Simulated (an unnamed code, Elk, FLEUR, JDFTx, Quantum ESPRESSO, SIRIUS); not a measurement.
# One calculation of LiCl, 6 ways

```
Cl Li
1.0
     0.00000    2.56477    2.56477
     2.56477    0.00000    2.56477
     2.56477    2.56477    0.00000
Cl Li
1 1
Direct
  0.50000 0.50000 0.50000
  0.00000 0.00000 0.00000
```

Alike in all runs: task equation of state; functional PBEsol; k mesh 9 × 9 × 9; occupations fermi-dirac, width 0.05 eV; no spin polarisation; no spin-orbit coupling.

```tsv
program and potentials	plane-wave cutoff (eV)	notes	equilibrium volume (Å³/atom)	bulk modulus (GPa)
Quantum ESPRESSO, PseudoDojo 0.4.1 SR PBEsol standard	1007	-	16.22	35.1
FLEUR, all-electron, FLAPW	-	-	16.23	35.0
SIRIUS, all-electron FP-LAPW, apw+lo standard	-	-	16.22	35.2
JDFTx, PseudoDojo-SR-PBEsol-0.4.1-standard	1007	-	16.22	35.1
unnamed code, all-electron LAPW, scalar-relativistic	-	-	16.23	35.1
Elk, all-electron APW+lo, large basis	-	-	16.23	35.0
```

The equilibrium volume spans 16.22 (SIRIUS, all-electron FP-LAPW, apw+lo standard) to 16.23 Å³/atom (Elk, all-electron APW+lo, large basis), with all-electron results at 16.22 to 16.23. The bulk modulus spans 35.0 (FLEUR, all-electron, FLAPW) to 35.2 GPa (SIRIUS, all-electron FP-LAPW, apw+lo standard), with all-electron results at 35.0 to 35.2.

Differences between rows come from potentials, basis sets and numerical settings, since the functional is the same but for its coding. Runs on potential files found faulty are left out.

Time and hardware: PBEsol equation of state in the unnamed code, 16 s on one thread. The hosts were shared with other jobs. The unnamed code was a development build. Quantum ESPRESSO was version 7.5.
